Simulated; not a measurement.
# Structure relaxation of CdAu

Level of theory: DFT PBE, scalar-relativistic, plane waves, PAW. Cutoff 420 eV, Γ-centred k mesh, Gaussian smearing, no spin polarisation in the final step.

The start is a database structure of CdAu, space group Pmma (No. 51).

```yaml
crystal:
  lattice:
    - [4.76450, 0.00000, 0.00000]
    - [0.00000, 3.15400, 0.00000]
    - [0.00000, 0.00000, 4.86440]
  atoms:
    - { symbol: Cd, position: [0.25000, 0.00000, 0.31200] }
    - { symbol: Cd, position: [0.75000, 0.00000, 0.68800] }
    - { symbol: Au, position: [0.25000, 0.50000, 0.81200] }
    - { symbol: Au, position: [0.75000, 0.50000, 0.18800] }
```

Steps on the 4×6×4 mesh (4 atoms). 5 of 6 steps are shown, and the free energy counts from the last. Trial steps that were taken back and renewals of the plane-wave basis can be among the rows.

```csv
step,ΔF (meV/atom),V (Å³/atom),P (GPa),largest force component (eV/Å)
1,39.4,18.27,6.37,0.223
2,14.5,19.98,-2.76,0.019
3,3.5,19.46,-0.74,0.051
5,0.4,19.34,-0.09,0.004
6,0.0,19.34,-0.09,0.004
```

Steps on the 10×16×10 mesh (4 atoms). 6 of 12 steps are shown, and the free energy counts from the last.

```csv
step,ΔF (meV/atom),V (Å³/atom),P (GPa),largest force component (eV/Å)
1,4.1,19.34,0.11,0.008
2,2.3,19.37,-0.11,0.011
3,2.0,19.11,1.26,0.042
4,0.8,19.36,0.05,0.006
6,0.3,19.40,-0.04,0.007
12,0.0,19.40,0.00,0.000
```

A final relaxation ran on a 10×16×10 mesh. The relaxed crystal, Pmma (No. 51):

```
Cd Au
1.0
     4.84604    0.00000    0.00000
     0.00000    3.22475    0.00000
     0.00000    0.00000    4.96585
Cd Au
2 2
Direct
  0.25000 0.00000 0.29736
  0.75000 0.00000 0.70264
  0.25000 0.50000 0.80291
  0.75000 0.50000 0.19709
```

```
Volume per atom          : 19.40 Å³
Density                  : 13.24 g/cm³
Energy over the elements : -0.18 eV/atom
Gap on the 10×16×10 mesh : 0 eV (a metal)
```

Energies over the elements count from the elements' standard structures at the same level, with no empirical corrections.

The final run used a 10×16×10 mesh on its 4-atom cell and 0.10 eV smearing. For metals, differences of a few meV/atom aren't resolved. Spin–orbit coupling is left out.

A structure relaxed within its symmetry needn't be a true minimum.

Cost: 3 runs of about 15 core-minutes in all, on Arm Neoverse V1 (shared hosts).